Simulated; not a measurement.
SnS: Sn-119 Mössbauer parameters

Cell: an entry of the Crystallography Open Database (COD), whose atoms a relaxation with PBE at fixed cell left in place.

```
Sn S
1.0
     0.00000    2.90000    2.90000
     2.90000    0.00000    2.90000
     2.90000    2.90000    0.00000
Sn S
1 1
Direct
  0.50000 0.50000 0.50000
  0.00000 0.00000 0.00000
```

Sites (sets of like atoms) are named by element and the number of their first atom in this list.

Computed with an electronic-structure code: DFT, PBE, plane waves and PAW, scalar-relativistic, 420 eV cutoff, Γ-centred 8×8×8 k-points, Fermi–Dirac smearing 0.02 eV.

Isomer shifts (against SnO₂) follow from the electron density at the nucleus, δ = α(ρ − ρ₀), with α = 0.099 mm s⁻¹ a₀³ and ρ₀ = 183191.44 a₀⁻³ from a line fitted to 8 measured compounds at this level of theory (rms miss 0.12 mm/s). ΔE_Q = ½eQV_zz(1 + η²/3)^½ with Q = -0.132 b for the 23.9 keV state.

Problem. Give the isomer shift and quadrupole splitting of each Sn site.

Solution. 

```json
{"site": "Sn", "atoms": "1", "first shell": "6 S at 2.90 Å", "ρ − ρ₀ (a₀⁻³)": "38.0", "δ (mm/s)": "3.75", "ΔE_Q (mm/s)": "0.00", "η": "–"}
```

The shift of Sn is typical of Sn(II).

Shifts outside the range of the fitted compounds (-0.5 to 3.2 mm/s for Sn) are extrapolations.

The relaxation (1 step) took 2.6 s of wall time (2.6 s of CPU time) and 0.43 GiB at its peak, on 1 thread of Intel Xeon Platinum 8488C (Sapphire Rapids) (x86_64; 16 cores open to the job, memory cap 3.0 GiB, no GPU), a shared host with a load of 0.3 a core.
